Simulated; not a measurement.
A run of the program is set up as follows.

Contents of input.yaml:

```yaml
crystal:
  lattice:
    - [0.0, 3.2333428, 3.2333428]
    - [3.2333428, 0.0, 3.2333428]
    - [3.2333428, 3.2333428, 0.0]
  atoms:
    - { symbol: Sn, position: [0.749372, 0.746532, 0.751808], spin: -0.015 }
    - { symbol: Sn, position: [0.503126, 0.50008, 0.500874], spin: 0.015 }
kpoints:
  mp_grid: { grid: [7, 7, 7] }
scf:
  occupations: { method: fermi_dirac, width: 0.1 }
hamiltonian:
  xc: r2scan
  dispersion: d4
  pseudopotentials:
    kind: all_electron
    lapw: { basis_error: 0.001, small_component_spin: dirac_moment }
magnetization:
  spin_polarized: true
  initial_magnetization: 0.0
  spin_locking: { lock_magnetization: hard }
output:
  forces: true
  stress: true
relax:
  f_tol: 0.005
  max_steps: 60
  cell: {}
```

Potentials or basis: all-electron LAPW, Dirac moment of small components.

The run is started by

```bash
$ dft run input.yaml --threads 1 --pin off --max-ram 2560MiB --backend cpu --events-out ev --progress --plain --runs-dir out
```

Q: Predict the relaxed cell.

A: a = 4.629 Å, b = 4.629 Å, c = 4.628 Å, α = 60.02°, β = 60.02°, γ = 60.02°.

Q: What does it give for the space group after relaxing (to 0.05 Å)?

A: Fd-3m (No. 227).

Final structure:
```
CELL_PARAMETERS angstrom
-0.00090 3.27305 3.27331
3.27303 -0.00089 3.27329
3.27262 3.27263 -0.00048
ATOMIC_POSITIONS crystal
Sn 0.75128 0.74834 0.75133
Sn 0.50122 0.49828 0.50135
```

Caveat: the total moment is fixed, so each spin has its own Fermi level; the starting moments weren't kept. Zero-point motion and thermal expansion aren't in these numbers.

The r2SCAN+D4 cell relaxation behind this (2 atoms in its input) took 7.8 min (wall time) on one thread of Intel Xeon 6975P-C (Granite Rapids), with a peak memory of 1.2 GiB. The host was shared, and the program was a development build.
